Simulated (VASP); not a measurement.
Crystal: RbCl.

```
CELL_PARAMETERS angstrom
3.93597 0.00000 0.00000
0.00000 3.93597 0.00000
0.00000 0.00000 3.93597
ATOMIC_POSITIONS crystal
Rb 0.00000 0.00000 0.00000
Cl 0.50000 0.50000 0.50000
```

Measurements of this composition are mostly on another form, of space group No. 225.

Base run:

```yaml
Program: VASP 6.6.1
Functional: r2SCAN
Potentials_or_basis: VASP PAW PBE potentials, release 64 (Rb_sv, Cl)
Cutoff: 520 eV
k_mesh: 7 × 7 × 7
Occupations: fermi-dirac, width 0.05 eV
Spin: no spin polarisation
```

Its results: band gap on the k mesh 5.77 eV, indirect (least direct gap 5.84 eV); pressure -0.1 GPa.

**Question.** The run is repeated on the same cell with these changes: functional from r2SCAN to TPSS. What comes out?

**Answer.** Band gap on the k mesh 5.37 eV, indirect (least direct gap 5.44 eV); pressure 0.8 GPa.

Caveats: the PAW data sets were made with another functional, which shifts forces and pressure a little.

Wall-clock times with 2 atoms in the input: TPSS band structure, 2 min; r2SCAN band structure, 2 min. They ran on one MPI rank of Intel Xeon 6975P-C (Granite Rapids). Launch command: `mpirun -np 1 vasp_std > vasp.out`. Each time covers all that its run computed. The hosts were shared with other jobs.
